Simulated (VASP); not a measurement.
The system is Te2Pd (Merenskyite).

```
CELL_PARAMETERS angstrom
4.03650 0.00000 0.00000
-2.01825 3.49571 0.00000
0.00000 0.00000 5.12620
ATOMIC_POSITIONS crystal
Te 0.66667 0.33333 0.75000
Te 0.33333 0.66667 0.25000
Pd 0.00000 0.00000 0.00000
```

- Program: VASP 6.6.1
- Task: relaxation of cell and atoms
- Functional: PBEsol
- Potentials or basis: VASP PAW PBE potentials, release 64 (Te, Pd)
- Cutoff: 600 eV
- k mesh: 8 × 8 × 5
- Occupations: fermi-dirac, width 0.05 eV
- Spin: no spin polarisation

At the start: pressure 2.5 GPa; volume 24.11 Å³/atom.

Problem. How do energy, volume and symmetry change on relaxing?

Solution. Over 17 steps the energy falls by 19.3 meV/atom and the volume is 23.90 Å³/atom (-0.9 %); space group P-3m1 (No. 164, to 0.05 Å).

The path:
| step | energy change (eV) | largest force (eV/Å) | pressure (GPa) | volume (Å³) |
| --- | --- | --- | --- | --- |
| 1 | 0.0000 | 0.7217 | 2.47 | 72.33 |
| 2 | -0.0024 | 0.0197 | -3.65 | 76.29 |
| 3 | -0.0270 | 0.3187 | -0.92 | 74.29 |
| 4 | -0.0415 | 0.2400 | -0.71 | 73.54 |
| 5 | -0.0570 | 0.0359 | 0.30 | 71.34 |
| 6 | -0.0577 | 0.0155 | 0.10 | 71.72 |
| 7 | -0.0577 | 0.0085 | 0.11 | 71.67 |
| 8 | -0.0578 | 0.0296 | -0.22 | 71.84 |
| 9 | -0.0578 | 0.0157 | -0.10 | 71.78 |
| 10 | -0.0579 | 0.0093 | -0.03 | 71.66 |
| 11 | -0.0579 | 0.0069 | 0.05 | 71.62 |
| 12 | -0.0579 | 0.0076 | 0.04 | 71.63 |
| 13 | -0.0580 | 0.0080 | 0.04 | 71.64 |
| 14 | -0.0579 | 0.0084 | 0.03 | 71.65 |
| 15 | -0.0580 | 0.0092 | -0.03 | 71.70 |
| 16 | -0.0580 | 0.0091 | -0.02 | 71.69 |
| 17 | -0.0580 | 0.0019 | -0.01 | 71.69 |

Final structure:
```cif
data_structure
_symmetry_space_group_name_H-M 'P 1'
_symmetry_Int_Tables_number 1
_cell_length_a 4.0383
_cell_length_b 4.0383
_cell_length_c 5.0758
_cell_angle_alpha 90.000
_cell_angle_beta 90.000
_cell_angle_gamma 120.000
_cell_volume 71.69
loop_
_atom_site_label
_atom_site_type_symbol
_atom_site_fract_x
_atom_site_fract_y
_atom_site_fract_z
_atom_site_occupancy
Te1 Te 0.66667 0.33333 0.73320 1
Te2 Te 0.33333 0.66667 0.26680 1
Pd1 Pd 0.00000 0.00000 0.00000 1
```

Caveat: the PAW data sets were made with another functional, which shifts forces and pressure a little.

The PBEsol cell relaxation behind this (3 atoms in its input) took 3.9 min of wall time on one MPI rank of AMD EPYC 9R14 (Zen 4). The command was `mpirun -np 1 vasp_std > vasp.out`. The host was shared with other jobs, which can slow a run.
